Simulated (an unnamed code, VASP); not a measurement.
**GaSb: VASP and the unnamed code over several settings**

```
Sb Ga
1.0
     0.00000    3.01766    3.01766
     3.01766    0.00000    3.01766
     3.01766    3.01766    0.00000
Sb Ga
1 1
Direct
  0.75000 0.75000 0.75000
  0.00000 0.00000 0.00000
```

Single points on this cell with VASP 6.6.1 and the unnamed code. Each row is one pair of runs. Alike in all rows: spin: off; k mesh: 8 × 8 × 8; smearing: fermi-dirac, width 0.05 eV; VASP's potentials, cutoff: VASP PAW PBE potentials, release 64 (Sb, Ga_d), 520 eV.

```tsv
level	unnamed code's potentials, cutoff	gap on the k mesh at the Fermi level (eV), VASP	gap on the k mesh at the Fermi level (eV), the unnamed code	least direct gap on the mesh (eV), VASP	least direct gap on the mesh (eV), the unnamed code	pressure (GPa), VASP	pressure (GPa), the unnamed code
RPBE	unnamed-code PAW, 420 eV	0.43	0.43	0.43	0.43	6.6	6.5
revPBE+D3(BJ)	unnamed-code PAW, 420 eV	0.40	0.40	0.40	0.40	1.9	1.8
BLYP+D4	unnamed-code PAW, 420 eV	0.18	0.13	0.18	0.13	2.9	2.7
r2SCAN	unnamed-code PAW, 500 eV	0.76	0.78	0.76	0.78	3.0	2.8
r2SCAN+rVV10	unnamed-code PAW, 500 eV	0.76	0.77	0.76	0.78	2.3	2.1
RPBE+D3(BJ)	unnamed-code PAW, 420 eV	0.43	0.43	0.43	0.43	-3.8	-3.9
revPBE+D4	unnamed-code PAW, 420 eV	0.40	0.40	0.40	0.40	1.7	1.6
```

Gap on the k mesh at the fermi level (eV): the two programs differ by at most 0.056; least direct gap on the mesh (eV): the two programs differ by at most 0.056; pressure (GPa): the two programs differ by at most 0.27.

Caveats: spin-orbit coupling is left out, which moves the levels of the heavy elements; the PAW data sets were made with another functional, which shifts forces and pressure a little (VASP); the PAW data sets come from PBE, with cores solved anew for the run's functional, which leaves a small shift of forces and pressure (unnamed code).

Wall times: RPBE+D3(BJ) single point in the unnamed code, 1.7 s on 2 threads; RPBE single point in the unnamed code, 1.8 s on 2 threads. Between them, the runs used 1 to 2 threads of various AMD EPYC, Arm Neoverse and Intel Xeon processors. Each time covers all that its run computed. The hosts were shared with other jobs. The unnamed code was a development build.
